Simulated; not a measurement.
Debugging a convergence test of the plane-wave cutoff of Sn, space group Fd-3m (Python API).

`ecut.py`
```python
"""Convergence of Sn with the plane-wave cutoff."""

import warnings

import dft
import pandas as pd


def main() -> None:
    warnings.simplefilter("ignore", dft.DeckWarning)

    structure = (
        dft.Lattice.fcc(6.4666856)
        .space_group(227, origin_choice=1)
        .atom("Sn", (0.0, 0.0, 0.5))
        .primitive()
    )

    base = (
        structure.calculation()
        .functional("pbesol")
        .kpoints(7, 7, 7)
        .occupations("Fermi-Dirac", width=0.1)
        .pseudopotentials("ultrasoft")
        .stress()
    )

    rows = []
    for value in [250, 350, 450, 550, 650, 750]:
        summary = base.basis(value).run(threads=1).report
        rows.append((value, summary["free_energy_ev"] / len(summary["lattice"]["sites"]), summary["n_iterations"], sum(summary["stress_gpa"][i][i] for i in range(3)) / 3, summary["n_pw"]))

    table = pd.DataFrame(rows, columns=["cutoff (eV)", "F/atom (eV)", "iterations", "P (GPa)", "plane waves"])
    print(table.round(5).to_string(index=False))

    # differences from the last row
    for row in rows[:-1]:
        shift = 1000 * (row[1] - rows[-1][1])
        print(f"{row[0]}: {shift:+.2f} meV/atom" + ("  (within 2 meV)" if abs(shift) < 2 else ""))


if __name__ == "__main__":
    main()
```

Output of `python ecut.py`:
```text
Traceback (most recent call last):
  File "ecut.py", line 43, in <module>
    main()
    ~~~~^^
  File "ecut.py", line 24, in main
    .pseudopotentials("ultrasoft")
     ~~~~~~~~~~~~~~~~^^^^^^^^^^^^^
  ...
dft.errors.InputError: .pseudopotentials('ultrasoft'): not one of nc, nc_fr, paw, paw_fr, all_electron  [hamiltonian.pseudopotentials.kind]
```
(Library frames cut from the traceback.)

Find the fault and give the corrected script.

The fault: that kind of potential isn't served. Mended:

`ecut.py`:
```python
"""Convergence of Sn with the plane-wave cutoff."""

import warnings

import dft
import pandas as pd


def main() -> None:
    warnings.simplefilter("ignore", dft.DeckWarning)

    structure = (
        dft.Lattice.fcc(6.4666856)
        .space_group(227, origin_choice=1)
        .atom("Sn", (0.0, 0.0, 0.5))
        .primitive()
    )

    base = (
        structure.calculation()
        .functional("pbesol")
        .kpoints(7, 7, 7)
        .occupations("Fermi-Dirac", width=0.1)
        .stress()
    )

    rows = []
    for value in [250, 350, 450, 550, 650, 750]:
        summary = base.basis(value).run(threads=1).report
        rows.append((value, summary["free_energy_ev"] / len(summary["lattice"]["sites"]), summary["n_iterations"], sum(summary["stress_gpa"][i][i] for i in range(3)) / 3, summary["n_pw"]))

    table = pd.DataFrame(rows, columns=["cutoff (eV)", "F/atom (eV)", "iterations", "P (GPa)", "plane waves"])
    print(table.round(5).to_string(index=False))

    # differences from the last row
    for row in rows[:-1]:
        shift = 1000 * (row[1] - rows[-1][1])
        print(f"{row[0]}: {shift:+.2f} meV/atom" + ("  (within 2 meV)" if abs(shift) < 2 else ""))


if __name__ == "__main__":
    main()
```

With that change:

Output of `python ecut.py`:
```text
 cutoff (eV)  F/atom (eV)  iterations  P (GPa)  plane waves
         250  -5949.19206           7  1.87673          609
         350  -5949.73930           6  1.62147          965
         450  -5949.74219           6  1.59908         1459
         550  -5949.74255           6  1.59470         1989
         650  -5949.74267           6  1.59453         2637
         750  -5949.74269           6  1.59439         3143
250: +550.63 meV/atom
350: +3.39 meV/atom
450: +0.50 meV/atom  (within 2 meV)
550: +0.14 meV/atom  (within 2 meV)
650: +0.02 meV/atom  (within 2 meV)
```

Notes:
- The mesh is modest for a metal, so energies can be off by several to tens of meV an atom and pressures by half a GPa or more; differences at equal mesh fare better.
- Pressure is positive in compression.
- Shifts are counted from the last row, which is itself no proven limit.
- The script silences the warnings on its input, which a real study should read.

(Lines on the test bed's own set-up are left out of the output.)
